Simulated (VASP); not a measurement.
# TiH: equation of state with PBE

The system is TiH.

```
Ti H
1.0
     2.87758    0.00000    0.00000
    -1.43879    2.49206    0.00000
     0.00000    0.00000    5.26329
Ti H
2 2
Direct
  0.00000 0.00000 0.50000
  0.00000 0.00000 0.00000
  0.33333 0.66667 0.25000
  0.66667 0.33333 0.75000
```

The cell comes from a database or a generator and needn't be the stable form of this composition.

* Program: VASP 6.6.1
* Task: equation of state
* Functional: PBE
* Potentials or basis: VASP PAW PBE potentials, release 64 (Ti_sv, H)
* Cutoff: 520 eV
* k mesh: 11 × 11 × 5
* Occupations: fermi-dirac, width 0.05 eV
* Spin: no spin polarisation
* Further INCAR settings: ALGO = Normal; EDIFF = 1e-07; NBANDS = 21

* Equilibrium volume: 9.42 Å³/atom
* Bulk modulus at fixed shape and positions: 121 GPa
* Pressure derivative of the bulk modulus: 3.7

Energy against volume, from the lowest point:
```tsv
volume (Å³/atom)	energy (meV/atom)
8.870	13.28
9.058	5.53
9.247	1.21
9.436	0.00
9.625	1.63
9.813	5.84
10.002	12.41
```

All runs of the series together: 4.3 min on 1 thread of Intel(R) Xeon(R) Platinum 8259CL CPU @ 2.50GHz (Skylake/Cascade Lake) (shared host).

Caveat: the cell was scaled at fixed shape and fractional positions, which overstates the stiffness of a crystal with free parameters, most of all of layers and chains.
